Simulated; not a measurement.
## NaLaSiO4, one structure, two calculations

Cell: a computed structure from the Materials Project (it need not be an observed phase), atoms as given.

```cif
data_NaLaSiO4
_symmetry_space_group_name_H-M 'Pnma'
_symmetry_Int_Tables_number 62
_cell_length_a 7.1463
_cell_length_b 5.5042
_cell_length_c 9.6105
_cell_angle_alpha 90.000
_cell_angle_beta 90.000
_cell_angle_gamma 90.000
loop_
_atom_site_label
_atom_site_type_symbol
_atom_site_symmetry_multiplicity
_atom_site_Wyckoff_symbol
_atom_site_fract_x
_atom_site_fract_y
_atom_site_fract_z
Na Na 4 c 0.1687 0.2500 0.4201
La La 4 c 0.4911 0.2500 0.6934
Si Si 4 c 0.2342 0.2500 0.0810
O13 O 8 d 0.3050 0.4963 0.1609
O21 O 4 c 0.0028 0.2500 0.0763
O25 O 4 c 0.8106 0.2500 0.5815
```

One atom of each set is listed.

First run. All values are calculated (DFT, PBE, plane waves and PAW, scalar-relativistic, 420 eV cutoff, Γ-centred 3×4×2 k-points, Fermi–Dirac smearing 0.02 eV), not measured.

| site | V_zz (10²¹ V/m²) | η |
| --- | --- | --- |
| Na | 0.48 | 0.91 |
| La | 15.65 | 0.71 |
| Si | 0.44 | 0.61 |
| O13 | 3.90 | 0.40 |
| O21 | 3.55 | 0.21 |
| O25 | 4.11 | 0.00 |

Second run. The same atoms and settings, except that the functional is r2SCAN and the cutoff is 500 eV.

**Question.** Given the first result, estimate the second.

**Answer.** 

```
site   V_zz     η  change of V_zz
  Na   0.51  0.96           +0.03
  La  16.18  0.71           +0.53
  Si   0.47  0.64           +0.03
 O13   3.79  0.38           -0.11
 O21   3.63  0.21           +0.08
 O25   4.03  0.05           -0.08
```

The largest change of V_zz is on La, from 15.65 to 16.18. In per cent, |V_zz| changes by +3 on La, -3 to +2 on O (all sites that start above 0.5).

Without spin–orbit coupling (the program notes it for La) the gradients can shift by some per cent, and by up to a factor of two, as the program warns.
For the second run: The largest force is 0.6 eV/Å, so the atoms aren't at the calculated equilibrium and relaxing them would move these values.

Run times: of two timed runs behind this (inputs of 28 atoms), the shorter needed 71 s of wall time and the longer 2.4 min, on one thread of Arm Neoverse V1. Launch command: `dft run input.yaml --threads 1 --pin off --max-ram 2560MiB --backend cpu --events-out ev --progress --plain --runs-dir out`. The hosts were shared with other jobs. The program was a development build.
